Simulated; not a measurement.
Settings compared: KFeS$_{2}$

Input:

```yaml
crystal:
  lattice:
    - [3.503332, 5.583498, 0.0]
    - [3.503332, -5.583498, 0.0]
    - [2.12473, 0.0, -4.933567]
  atoms:
    - { symbol: Fe, position: [0.999, 0.001, 0.75] }
    - { symbol: Fe, position: [0.001, 0.999, 0.25] }
    - { symbol: K, position: [0.35, 0.65, 0.75] }
    - { symbol: K, position: [0.65, 0.35, 0.25] }
    - { symbol: S, position: [0.313, 0.083, 0.878] }
    - { symbol: S, position: [0.917, 0.687, 0.622] }
    - { symbol: S, position: [0.687, 0.917, 0.122] }
    - { symbol: S, position: [0.083, 0.313, 0.378] }
  symmetry: { tolerance: 0.0003 }
kpoints:
  mp_grid: { grid: [3, 3, 4], shift: [0, 0, 0] }
magnetization:
  spin_polarized: false
scf:
  occupations: { method: fermi_dirac }
hamiltonian:
  pseudopotentials: { kind: paw }
  xc: r2scan
basis:
  ecutwfc: 500
output:
  forces: true
  stress: true
  eigenvalues: true
```

Launch command:

```bash
dft run input.yaml --threads 1 --pin off --max-ram 2560MiB --backend cpu --events-out ev --progress --plain --runs-dir out
```

Origin of the cell: a database entry, scaled a little.

The smearing width isn't typed, so it takes its default of 0.1 eV.

Output of this run (shortened):

```
SCF iter   1: F=—  HF=-15684.897269 eV  Δρ=5.86e-3  dr2=2.56e-2  dr2_τ=7.55e-2
SCF iter   2: F=—  HF=-15685.047040 eV  Δρ=7.94e-3  dr2=1.04e-1  dr2_τ=9.63e-4
SCF iter   3: F=—  HF=-15685.037304 eV  Δρ=2.06e-3  dr2=1.05e-2  dr2_τ=2.29e-4
SCF iter   4: F=—  HF=-15685.039219 eV  Δρ=3.45e-3  dr2=1.85e-2  dr2_τ=2.26e-4
SCF iter   5: F=—  HF=-15685.037016 eV  Δρ=8.54e-4  dr2=1.79e-3  dr2_τ=1.87e-5
SCF iter   6: F=—  HF=-15685.036910 eV  Δρ=2.39e-4  dr2=7.31e-5  dr2_τ=1.79e-6
SCF iter   7: F=—  HF=-15685.036891 eV  Δρ=6.71e-5  dr2=3.22e-6  dr2_τ=1.27e-7
SCF iter   8: F=—  HF=-15685.036892 eV  Δρ=3.11e-5  dr2=1.76e-6  dr2_τ=3.60e-8
SCF iter   9: F=—  HF=-15685.036892 eV  Δρ=8.78e-6  dr2=1.20e-7  dr2_τ=2.25e-9
SCF iter  10: F=-15685.036892 eV  HF=-15685.036892 eV  Δρ=3.37e-6  dr2=1.44e-8  dr2_τ=3.80e-10
SCF 1 converged in 10 iterations: F = -15685.036892 eV  dr2 = 1.44e-8
SCF converged after 10 iterations
Free energy (F): -15685.036892 eV
Harris-Foulkes:  -15685.036892 eV  (|F-HF|=1.30e-8)
Internal energy: -15684.751130 eV  (E = F + TS)
E sigma→0 (E₀):  -15684.894011 eV
Entropy (-TS):   -0.285762 eV (-35.720 meV/atom)
Fermi energy:    5.512061 eV
--- Per-component energies (eV) ---
  E_band       = -1103.188330
  E_kinetic    = 1628.927840
  E_local      = -9927.071967  (includes V_loc(G=0)·N_el)
  E_nonlocal   = 578.652450
  E_hartree    = 4169.750384
  E_xc         = -856.984618
  E_vxc        = -1081.279160  (∫ρ·V_xc dr)
  E_paw        = -6766.236402  (= ΣΔE_a)
  E_vpaw       = -706.446463  (= ΣTr[D̂ρ^β])
  E_aug_tail   = 0.000527  (compensation charges beyond the density's cutoff)
  E_vtau       = 64.539340  (kinetic-family band-sum trace: ∫τ·v_τ [+ j·A + Jᵃ·Aᵃ] dr)
  E_ewald      = -4510.378956
  E_core_change = -1.410387  (= ΣΔE_core)
  E_smearing   = -0.285762  (= −TS)
  Σ components = -15685.036892   (vs F -15685.036892, Δ=0.00e0)
--- Forces (eV/Å), atoms counted from 1 ---
  atom   1  Fe     0.000000    -0.138580     0.000000
[… 2 lines left out …]
  atom   4  K      0.000000    -0.269961     0.000000
  atom   5  S     -1.008329    -1.609543    -1.028448
  atom   6  S      1.008329    -1.609543     1.028448
  atom   7  S      1.008329     1.609543     1.028448
  atom   8  S     -1.008329     1.609543    -1.028448
  max |Σ_I F_I| component: 2.22e-16 eV/Å
--- Stress (GPa, compression-positive) ---
       -5.051195       0.000000      -0.302223
        0.000000      -6.048327       0.000000
       -0.302223       0.000000      -8.779494
  P = ⅓ Tr σ = -6.6263 GPa (-66.263 kbar)
```

The same input was run again with these changes:

1. `scf.mixing.algorithm` default → anderson; `scf.mixing.beta` default → 0.2; `scf.mixing.ndim` default → 4
2. `scf.occupations.method` fermi_dirac → methfessel_paxton; `scf.occupations.width` default → 0.005; `hamiltonian.pseudopotentials` { kind: paw } → { kind: paw, source: jth }; `hamiltonian.dispersion` default → d3bjatm
3. `crystal.symmetry` { tolerance: 0.0003 } → { detect: false }
4. `scf.initial_density.chi_scale` default → 0.3; `scf.mixing.algorithm` default → anderson; `scf.mixing.beta` default → 0.3

```json
{"run": "base", "end": "converged", "SCF iterations": "10", "P (GPa)": "-6.63", "max force component (eV/Å)": "1.610", "moment (μB)": "–", "ΔE(σ→0) (meV/atom)": "0"}
{"run": "1", "end": "converged", "SCF iterations": "14", "P (GPa)": "-6.63", "max force component (eV/Å)": "1.610", "moment (μB)": "–", "ΔE(σ→0) (meV/atom)": "0.00"}
{"run": "2", "end": "converged", "SCF iterations": "14", "P (GPa)": "-7.38", "max force component (eV/Å)": "1.607", "moment (μB)": "–", "ΔE(σ→0) (meV/atom)": "–"}
{"run": "3", "end": "converged", "SCF iterations": "10", "P (GPa)": "-6.63", "max force component (eV/Å)": "1.610", "moment (μB)": "–", "ΔE(σ→0) (meV/atom)": "0.00"}
{"run": "4", "end": "converged", "SCF iterations": "20", "P (GPa)": "-6.63", "max force component (eV/Å)": "1.610", "moment (μB)": "–", "ΔE(σ→0) (meV/atom)": "0.00"}
```

Energies are compared only where functional, datasets, charge and starting cell are the same.

Caveats of the base run: no spin polarisation, so a magnetic state may lie lower; the k mesh is coarse if the cell is a metal.

Run 2: the cutoff lies below the datasets' advice.

Time of the base run: 17 s on 1 thread of Intel(R) Xeon(R) Platinum 8488C (Sapphire Rapids) (shared host), peak memory 0.98 GiB, from the program's own first density.
